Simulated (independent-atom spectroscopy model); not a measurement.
Calculated for a thin film: kinematic factor at the mean atomic weight, Rutherford cross section in the laboratory frame with L'Ecuyer screening, area = atoms × cross section. Energy loss, isotope splitting and nuclear resonances are left out, resolution is ideal, and atoms about as light as the ion give no peak. Conditions: 2 MeV ⁴He ions, scattering angle 120°.

Question: Which composition gives this spectrum?

```tsv
energy (keV)	relative intensity
1780	15.2
1887	100.0
```

In this model the signal per atom, relative to the largest, is 0.304 for the peak at 1780, 1.00 for the peak at 1887.

A. Rh₂Pb
B. RhPb₂
C. Rh₄Pb₅
D. RhPb

Answer: B. Assignments: 1780 Rh, 1887 Pb. Intensity over signal per atom gives Rh 15.2/0.304 ≈ 50, Pb 100.0/1.00 ≈ 100, in the ratio 1 : 2.
